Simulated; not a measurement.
The system is Sn2Pt.

```
Pt Sn
1.0
     0.00000    3.21250    3.21250
     3.21250    0.00000    3.21250
     3.21250    3.21250    0.00000
Pt Sn
1 2
Direct
  0.00000 0.00000 0.00000
  0.75000 0.75000 0.75000
  0.25000 0.25000 0.25000
```

* Program: an electronic-structure code
* Task: relaxation of cell and atoms
* Functional: PBEsol
* Dispersion: D3(BJ)
* Potentials or basis: built-in PAW
* Cutoff: 420 eV (not typed: the program's choice for these potentials)
* k mesh: 7 × 7 × 7
* Occupations: fermi-dirac, width 0.05 eV
* Spin: no spin polarisation

At the start: volume 22.10 Å³/atom.

Q: How do energy, volume and symmetry change on relaxing?

A: It ends after 4 steps and the volume is 21.74 Å³/atom (-1.6 %); space group Fm-3m (No. 225, to 0.05 Å).

Step by step:
```tsv
step	energy change (eV)	largest force (eV/Å)	volume (Å³)
1	0.0000	0.0000	66.31
2	-0.0069	0.0000	65.29
3	-0.0069	0.0000	65.23
4	-0.0065	0.0000	65.23
```

Final structure:
```
CELL_PARAMETERS angstrom
0.00000 3.19507 3.19507
3.19507 0.00000 3.19507
3.19507 3.19507 0.00000
ATOMIC_POSITIONS crystal
Pt 0.00000 0.00000 0.00000
Sn 0.75000 0.75000 0.75000
Sn 0.25000 0.25000 0.25000
```

Caveat: the plane-wave basis is chosen anew once the cell has moved, so the energies of steps on either side of that aren't comparable; pairwise dispersion overbinds metals, which lowers pressure and volume; the PAW data sets come from PBE, with cores solved anew for the run's functional, which leaves a small shift of forces and pressure.

A run of the PBEsol+D3(BJ) cell relaxation behind this (3 atoms in its input) needed 7.3 s on one thread of Intel Xeon at 2.3 GHz, with a peak memory of 0.39 GiB. Command: `dft run input.yaml --threads 1 --pin off --max-ram 3584MiB --backend cpu --events-out ev --progress --plain --runs-dir out`. The host was shared with other jobs. The program was a development build.
